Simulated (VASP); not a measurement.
Runs of VASP 6.6.1 on SrTe. The structure is cubic, space group Pm-3m (No. 221). Conventional cell: a = 4.088 Å, b = 4.088 Å, c = 4.088 Å, α = 90.00°, β = 90.00°, γ = 90.00°. Around Sr (site symmetry m-3m) lie 8 Te at 3.54 Å. Around Te (site symmetry m-3m) lie 8 Sr at 3.54 Å. The cell comes from a database or a generator and needn't be the stable form of this composition.

```tsv
task	cell	gap on the mesh (eV)	pressure (GPa)
electric field gradients	volume scaled by 0.97, PAW files	(b)	(a)
electric field gradients	volume scaled by 1.06, PAW files	0.99	-2.1
single point	as given	0.90	-0.1
single point	volume scaled by 1.03	0.95	-1.2
```

Alike in all rows: level r2SCAN; potentials or basis VASP PAW PBE potentials, release 64 (Sr_sv, Te); no spin polarisation; k mesh 6 × 6 × 6; cutoff (eV) 520; smearing fermi-dirac 0.01 eV.

Estimate the missing entries.

(a) 1.1; (b) 0.85.

Caveats: the PAW data sets were made with another functional, which shifts forces and pressure a little; spin-orbit coupling is left out, which moves the levels of the heavy elements.

A k mesh can miss the band edges, and the runs leave out spin-orbit coupling on Sr, Te.

Timing: 4 timed runs behind this (inputs of 2 atoms) took 67 s to 1.7 min of wall time each, on one MPI rank of AMD EPYC 7R43 (Zen 3). Launch command: `mpirun -np 1 vasp_std > vasp.out`. The hosts were shared, so the times are rough.
